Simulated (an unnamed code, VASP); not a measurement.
Li: VASP beside the unnamed code

```
CELL_PARAMETERS angstrom
3.17202 0.00000 0.00000
-1.58601 2.74705 0.00000
0.00000 0.00000 5.19289
ATOMIC_POSITIONS crystal
Li 0.33333 0.66667 0.25000
Li 0.66667 0.33333 0.75000
```

Change from the starting cell: volume scaled by 1.06, PAW files.

Alike in both runs: task electric field gradients; functional PBE; k mesh 15 × 15 × 8; occupations fermi-dirac, width 0.08 eV; no spin polarisation.

|  | VASP | unnamed code |
| --- | --- | --- |
| version | VASP 6.6.1 | unnamed code |
| potentials or method | VASP PAW PBE potentials, release 64 (Li_sv) | PAW with the unnamed code's default frozen-core files, scalar-relativistic |
| plane-wave cutoff (eV) | 520 | 420 |
| valence electrons in the cell | 6 | 6 |

|  | VASP | unnamed code | unnamed code less VASP |
| --- | --- | --- | --- |
| Vzz of the field gradient on the site that differs most (V/Å²) | 0.0 | 0.0 | -0.02 |

Cost of the runs:

|  | VASP | unnamed code |
| --- | --- | --- |
| wall time | not given | 2.5 s |
| run on | 1 core | 1 thread |
| processor | Intel Xeon Platinum 8559C (Emerald Rapids) | Arm Neoverse V2 |
| launch command | `mpirun -np 1 vasp_std > vasp.out` | `dft run input.yaml --threads 1 --pin off --max-ram 3072MiB --backend cpu --events-out ev --progress --plain --runs-dir out` |

Each run was timed once on a host shared with other jobs, which can slow it. A time includes anything else that the run computed. The unnamed code was a development build. These times show the scale of the cost.
